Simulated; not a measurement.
A relaxation computed with an electronic-structure code, from input to last step.

```yaml
crystal:
  lattice:
    - [1.5611051868, 0.9013044998, 5.5596814229]
    - [-1.5611051868, 0.9013044998, 5.5596814229]
    - [0.0, -1.8026089997, 5.5596814229]
  atoms:
    - { symbol: Na, position: [0.5, 0.5, 0.5] }
    - { symbol: Cr, position: [0.0, 0.0, 0.0], spin: 2.8 }
    - { symbol: O, position: [0.269644905, 0.269644905, 0.269644905] }
    - { symbol: O, position: [0.730355095, 0.730355095, 0.730355095] }
basis:
  ecutwfc: 420
kpoints:
  mp_grid: { grid: [9, 9, 9] }
hamiltonian:
  xc: pbe
  hubbard: { sites: [{ species: Cr, l: d, u_eff: 3.7 }] }
scf:
  occupations: { method: gaussian, width: 0.02 }
output:
  forces: true
  stress: true
  eigenvalues: true
  populations: true
magnetization:
  spin_polarized: true
relax:
  adjacent_minimum: "off"
  f_tol: 0.01
  max_steps: 30
  cell: { stress_tol: 0.1, fix: [volume] }
```

```bash
dft run input.yaml --threads 1 --pin off --max-ram 2560MiB --backend cpu --events-out ev --progress --plain --runs-dir out
```

Computed with an electronic-structure code, DFT PBE+U, scalar-relativistic, plane waves, PAW.

The volume is held at 1.1 times that of the relaxed cell.

Of 4 frames 3 are shown, positions in Å and forces in eV/Å; the SCF threshold varies from step to step. Steps run on the plane waves of an earlier cell, with a Pulay correction in the pressure. The basis is chosen afresh for the last frame, the zero of the energies, and at times for earlier ones too; energy and pressure step there, also at an unchanged geometry.

```xyz
4
Lattice="1.5611 0.9013 5.5597 -1.5611 0.9013 5.5597 0.0000 -1.8026 5.5597" Properties=species:S:1:pos:R:3:forces:R:3 pbc="T T T" step=1 free_energy_over_end_meV_per_atom=1.35 pressure_GPa=-9.99
Na    0.0000    0.0000    8.3395    0.0000    0.0000    0.0000
Cr    0.0000    0.0000    0.0000    0.0000    0.0000    0.0000
O     0.0000    0.0000    4.4974    0.0000    0.0000    0.2463
O     0.0000    0.0000   12.1816    0.0000    0.0000   -0.2463
4
Lattice="1.5583 0.8997 5.5797 -1.5583 0.8997 5.5797 0.0000 -1.7994 5.5797" Properties=species:S:1:pos:R:3:forces:R:3 pbc="T T T" step=2 free_energy_over_end_meV_per_atom=0.15 pressure_GPa=-9.34
Na    0.0000    0.0000    8.3695    0.0000    0.0000    0.0000
Cr    0.0000    0.0000    0.0000    0.0000    0.0000    0.0000
O     0.0000    0.0000    4.5264    0.0000    0.0000    0.0801
O     0.0000    0.0000   12.2125    0.0000    0.0000   -0.0801
4
Lattice="1.5572 0.8991 5.5874 -1.5572 0.8991 5.5874 0.0000 -1.7981 5.5874" Properties=species:S:1:pos:R:3:forces:R:3 pbc="T T T" step=4 free_energy_over_end_meV_per_atom=0.00 pressure_GPa=-9.01
Na    0.0000    0.0000    8.3811    0.0000    0.0000    0.0000
Cr    0.0000    0.0000    0.0000    0.0000    0.0000    0.0000
O     0.0000    0.0000    4.5390    0.0000    0.0000   -0.0029
O     0.0000    0.0000   12.2233    0.0000    0.0000    0.0029
```

Time: 64 s on 1 thread of Arm Neoverse V1, with other jobs on the host, peak memory 0.53 GiB.

The state reached may not be the lowest one. The cell holds one magnetic atom, so it can only be ferromagnetic; an antiferromagnetic order may lie lower.